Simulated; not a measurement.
# AlAs with Zr replacing Al, one structure, two calculations

Cell: a supercell of AlAs (zinc blende type, F-43m) built from a structure deposited in the COD, with the ions relaxed around the defect (PBE).

Space group F-43m (No. 216); a = 16.9824 Å.

```csv
site,Wyckoff,site symmetry,x,y,z
Zr,4a,-43m,0.0000,0.0000,0.0000
Al2,48h,..m,0.1681,0.0011,0.1681
Al5,16e,.3m,0.3336,0.8336,0.1664
Al9,16e,.3m,0.6667,0.6667,0.3333
Al15,24f,2.mm,0.5000,0.6664,0.5000
As28,16e,.3m,0.0880,0.9120,0.0880
As29,24g,2.mm,0.2500,0.9163,0.2500
As33,48h,..m,0.5833,0.7497,0.4167
As41,16e,.3m,0.4167,0.5833,0.4167
As54,4c,-43m,0.7500,0.2500,0.7500
```

One atom of each set is listed; the run and its k-mesh use a cell of 54 atoms with edges of 12.01, 12.01, 12.01 Å.

First run. The numbers come from a DFT calculation (PBE, plane waves and PAW, scalar-relativistic, collinear spin, 420 eV cutoff, Γ-centred 2×2×2 k-points, Fermi–Dirac smearing 0.01 eV). Start moments as typed (μB): 1 on each Zr, none on the rest.

| site | V_zz (10²¹ V/m²) | η | m (μB) |
| --- | --- | --- | --- |
| Zr | 0.00 | – | 0.14 |
| Al2 | 0.66 | 0.41 | 0.00 |
| Al5 | -0.091 | 0.00 | 0.00 |
| Al9 | -0.048 | 0.00 | 0.00 |
| Al15 | -0.063 | 0.46 | 0.00 |
| As28 | -8.93 | 0.00 | 0.00 |
| As29 | -0.20 | 0.34 | 0.00 |
| As33 | 0.31 | 0.46 | 0.00 |
| As41 | -0.069 | 0.00 | 0.00 |

Second run. The same atoms and settings, except that the functional is r2SCAN and the cutoff is 500 eV.

Task: What does the second run give?

Result: 

| site | V_zz | η | change of V_zz | m (μB) |
| --- | --- | --- | --- | --- |
| Zr | 0.00 | – | 0.00 | 0.30 |
| Al2 | 0.54 | 0.58 | -0.12 | 0.01 |
| Al5 | -0.069 | 0.00 | +0.02 | 0.00 |
| Al9 | -0.023 | 0.00 | +0.03 | 0.00 |
| Al15 | -0.054 | 0.57 | +0.01 | 0.00 |
| As28 | -9.51 | 0.00 | -0.58 | -0.01 |
| As29 | -0.47 | 0.55 | – | 0.00 |
| As33 | 0.18 | 0.89 | -0.13 | 0.00 |
| As41 | -0.11 | 0.00 | -0.04 | 0.00 |

The largest change of V_zz along a kept axis is on As28, from -8.93 to -9.51. In per cent, |V_zz| changes by +7 on As (all sites that start above 2). Where |V_zz| stays above 0.1 and the axes keep their order, η moves most on As33, from 0.46 to 0.89. On As29 the largest principal value lies along another axis in the second run, so the two V_zz can't be compared directly. Other sites without a gradient aren't listed. The absolute magnetisation of the cell goes from 0.4 to 1.1 μB.

The defect repeats with the cell of 54 atoms, so it feels its images: sites between two images don't show the values beside a lone defect, and zeros or small values of η there can come from the images' arrangement. The relaxation keeps the site symmetry -43m of the start, so the impurity can't leave its site; a distortion that would localise the partly filled state isn't explored. The defect cell has no gap above 0.1 eV on its mesh, so the values can hang on the smearing and the k-mesh. Without spin–orbit coupling (the program notes it for Zr) the gradients can shift by some per cent, and by up to a factor of two, as the program warns. The run lost most of its start moments on Zr; a state with other moments may lie lower.
For the second run: The program didn't check the stability of this electronic state in full, so a lower one may lie near. With these PAW files V_zz is typically within 2 to 3 % of all-electron values, but misses above 10 % occur on Al.

Timing: of two timed runs behind this (inputs of 54 atoms), the shorter took 5.3 min of wall time and the longer 6.3 min, on 4 threads of Arm Neoverse V1 or Arm Neoverse V2. Launch command: `dft run input.yaml --threads 4 --pin off --max-ram 10240MiB --backend cpu --events-out ev --progress --plain --runs-dir out`. The hosts were shared with other jobs. The program was a development build.
